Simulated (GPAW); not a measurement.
**TiSi: band structure with r2SCAN**

Crystal: TiSi.

```xyz
2
Lattice="3.7989 0.0000 0.0000 0.0000 1.8067 2.1395 0.0000 -1.8067 2.1395" Properties=species:S:1:pos:R:3 pbc="T T T"
Ti    0.0000    0.0000    0.1919
Si    1.8995    0.0000    2.3819
```

The cell comes from a database or a generator and needn't be the stable form of this composition.

```json
{"Program": "GPAW 26.7.0", "Task": "band structure", "Functional": "r2SCAN", "Potentials or basis": "GPAW PAW data sets (gpaw-data 1.2.1)", "Cutoff": "600 eV", "Basis": "pw", "k mesh": "7 × 10 × 10", "Occupations": "fermi-dirac, width 0.05 eV", "Spin": "no spin polarisation", "Maxiter": "150", "Band path": "GXSRAZGYX1A1TY,ZT", "Band points": "80"}
```

The pressure is -1.8 GPa. The largest force is 0.048 eV/Å and the band gap along the path is none (metal or under the smearing width).

Forces in eV/Å, atoms in the order of the input:
```
Ti   0.000  0.000  0.048
Si   0.000  0.000 -0.047
```

Stress tensor (GPa, compression positive):
```
-1.08  0.00  0.00
 0.00 -1.36  0.00
 0.00  0.00 -2.82
```

Levels at the corners of the path, in eV from the Fermi level:
```tsv
point	band 6	band 7	band 8	band 9	band 10	band 11
Γ	-2.49	-1.83	-1.21	1.78	2.63	3.15
X	-4.00	-3.08	-0.78	-0.61	0.03	3.78
S	-6.72	-2.96	-0.92	2.01	2.54	4.38
R	-5.16	-2.92	-1.84	1.58	2.00	2.18
A	-4.93	-3.79	-2.03	1.82	2.29	2.74
Z	-6.89	-0.89	0.65	0.72	1.97	3.26
Γ	-2.49	-1.83	-1.21	1.78	2.63	3.15
Y	-4.16	-1.56	-1.26	-0.78	-0.22	3.24
X1	-4.00	-3.08	-0.78	-0.61	0.03	3.78
A1	-4.93	-3.79	-2.03	1.82	2.29	2.74
T	-3.94	-3.47	-3.26	2.33	2.46	2.85
Y	-4.16	-1.56	-1.26	-0.78	-0.22	3.24
Z	-6.89	-0.89	0.65	0.72	1.97	3.26
T	-3.94	-3.47	-3.26	2.33	2.46	2.85
```

It took 2.7 min on 1 thread of Arm Neoverse V1, with other jobs on the host, peak memory 0.35 GiB.

Caveat: the PAW data sets were made with another functional, which shifts forces and pressure a little.
